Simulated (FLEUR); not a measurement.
## TaCuN2: band structure with r2SCAN

The system is TaCuN2.

```
CELL_PARAMETERS angstrom
1.56800 0.90529 5.81267
-1.56800 0.90529 5.81267
0.00000 -1.81057 5.81267
ATOMIC_POSITIONS crystal
Ta 0.50000 0.50000 0.50000
Cu 0.00000 0.00000 0.00000
N 0.88100 0.88100 0.88100
N 0.11900 0.11900 0.11900
```

```yaml
Program: FLEUR MaX-R8.1 (later development tree)
Task: band structure
Functional: r2SCAN
Potentials_or_basis: all-electron
Basis: FLAPW
Kmax: 5.41 1/bohr
k_mesh: 10 × 10 × 10
Occupations: fermi-dirac, width 0.05 eV
Spin: no spin polarisation
Gmax: 16.8 1/bohr
Muffin-tin_radii: Ta 2.15, Cu 2.3, N 1.33 bohr
lmax: Ta 9, Cu 9, N 8
lnonsphr: Ta 9, Cu 9, N 8
Local_orbitals_a_species: Ta 4, Cu 5, N 3
Max_iterations: 80
Mixing_factor: 0.05
Mixer: Anderson
Mixer_history: 30
Density_convergence: 0.0001 me/bohr^3
```

```
Band gap on the k mesh                                : 1.32 eV, indirect (least direct gap 1.67 eV)
Band gap along the path                               : 1.25 eV, indirect (least direct gap 1.67 eV)
Valence electrons inside the program's atomic spheres : Ta 23.77; Cu 17.87; N 3.15 (radii Ta 2.15, Cu 2.3, N 1.33 bohr)
```

Levels at the corners of the path, in eV from the valence-band top:
```csv
point,band 26,band 27,band 28,band 29,band 30,band 31
Γ,-1.65,-0.48,-0.48,1.75,2.00,2.00
L,-1.09,-1.08,-0.27,1.41,3.66,3.90
B1,-1.67,-0.81,-0.58,1.44,4.19,4.58
B,-1.67,-0.81,-0.58,1.44,4.19,4.58
Z,-1.88,0.00,0.00,1.96,1.96,3.05
Γ,-1.65,-0.48,-0.48,1.75,2.00,2.00
X,-1.73,-0.77,-0.58,1.39,4.38,4.50
Q,-1.73,-0.77,-0.58,1.39,4.38,4.50
F,-1.59,-1.38,-0.77,2.53,3.02,3.34
P1,-1.36,-1.28,-0.66,1.92,3.23,3.71
Z,-1.88,0.00,0.00,1.96,1.96,3.05
L,-1.09,-1.08,-0.27,1.41,3.66,3.90
P,-1.36,-1.28,-0.66,1.92,3.23,3.71
```

Core levels (eV from the Fermi level):
```tsv
atom	levels
1 Ta	1s1/2 -67277.1, 2s1/2 -11546.9, 2p1/2 -11033.0, 2p3/2 -9762.7, 3s1/2 -2641.1, 3p1/2 -2413.2, 3p3/2 -2139.7, 4s1/2 -534.4, 3d3/2 -1755.8, 3d5/2 -1696.2, 4p1/2 -440.5, 4p3/2 -377.6, 4d3/2 -223.5, 4d5/2 -211.9
2 Cu	1s1/2 -8846.2, 2s1/2 -1058.7, 2p1/2 -926.6, 2p3/2 -906.1
3 N	1s1/2 -375.4
4 N	1s1/2 -375.4
```

Run time: 7.6 min on 4 MPI ranks on Arm Neoverse V1 (shared host).

Caveat: the meta-GGA is that of a development version, with a GGA for the radial functions and cores and without core tails; spin-orbit coupling is left out, which moves the levels of the heavy elements. r2SCAN opens gaps a little over a GGA but as a rule still falls short of measured ones.
